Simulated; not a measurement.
Runs of the program on YbP. Symmetry: Fm-3m, No. 225, cubic system. Conventional cell: a = 5.551 Å, b = 5.551 Å, c = 5.551 Å, α = 90.00°, β = 90.00°, γ = 90.00°. Yb (site symmetry m-3m) is surrounded by 6 P at 2.78 Å. P (site symmetry m-3m) has 6 Yb at 2.78 Å as nearest neighbours.

```csv
task,level,cell,k mesh,smearing,points for each segment of the path,q mesh,atoms under strain,mesh quality,gap on the mesh (eV),pressure (GPa),moment (μB),relaxed volume (Å³/atom)
relaxation of cell and atoms,RPBE+D3(BJ),relaxed,8 × 8 × 8,fermi-dirac 0.05 eV,-,-,-,not flagged,none,0.0,0.00,(a)
single point,PBE,as given,8 × 8 × 8,gaussian 0.03 eV,-,-,-,not flagged,none,2.4,0.22,-
band structure,HSEsol,as given,4 × 4 × 4,fermi-dirac 0.05 eV,4,-,-,coarse,none,2.8,0.16,-
relaxation of cell and atoms,PBEsol0,relaxed,4 × 4 × 4,fermi-dirac 0.05 eV,-,-,-,coarse,none,0.0,0.16,(b)
phonons,LDA,as given,6 × 6 × 6,fermi-dirac 0.05 eV,8,2 × 2 × 2,-,not flagged,none,-,0.00,-
single point,PBE,as given,8 × 8 × 8,gaussian 0.029 eV,-,-,-,not flagged,none,2.4,0.22,-
relaxation of cell and atoms,PBEsol+D4,relaxed,8 × 8 × 8,fermi-dirac 0.05 eV,-,-,-,not flagged,-,0.0,0.00,20.55
relaxation of cell and atoms,BLYP+D4,relaxed,8 × 8 × 8,fermi-dirac 0.05 eV,-,-,-,not flagged,none,0.0,0.00,21.87
relaxation of cell and atoms,RPBE+D4,relaxed,8 × 8 × 8,fermi-dirac 0.05 eV,-,-,-,not flagged,none,0.0,0.00,21.35
relaxation of cell and atoms,HSE03,relaxed,4 × 4 × 4,fermi-dirac 0.05 eV,-,-,-,coarse,none,0.0,0.15,23.11
elastic constants,LDA,as given,6 × 6 × 6,fermi-dirac 0.05 eV,-,-,relaxed,not flagged,none,(c),0.00,-
```

Alike in all rows: potentials or basis built-in PAW; spin collinear, ferromagnetic start; cutoff (eV) 420.

Task: Fill in the values left out.

Result: (a) 16.69; (b) 22.19; (c) -3.9.

Caveats: some runs use coarse meshes; spin-orbit coupling is left out, which moves the levels of the heavy elements; the PAW data sets come from PBE, with cores solved anew for the run's functional, which leaves a small shift of forces and pressure (some runs); without U or exact exchange the f levels are misplaced, which can close gaps and shift moments and volumes (some runs); the plane-wave basis is chosen anew once the cell has moved, so the energies of steps on either side of that aren't comparable (some runs); the starting moments weren't kept (some runs); pairwise dispersion overbinds metals, which lowers pressure and volume (some runs); the magnetic or orbital state may not be the lowest (some runs).

A k mesh can miss the band edges, and the runs leave out spin-orbit coupling on Yb.

A gap of «none» marks a metal or a gap under the smearing width.

Time and hardware: 11 timed runs behind this took 2.2 s to 2.1 min of wall time each (median 14 s), on 2 threads of various Arm Neoverse and Intel Xeon processors. Of these: PBE single point (2 runs), 2.2 to 2.7 s each; BLYP+D4 cell relaxation, 7.5 s; RPBE+D4 cell relaxation, 14 s; RPBE+D3(BJ) cell relaxation, 17 s; PBEsol0 cell relaxation, 1.7 min; HSEsol band structure, 2.1 min. Launch command: `dft run input.yaml --threads 2 --pin off --max-ram 5632MiB --backend cpu --events-out ev --progress --plain --runs-dir out`. This isn't a like-for-like benchmark. The hosts were shared, and the program was a development build.
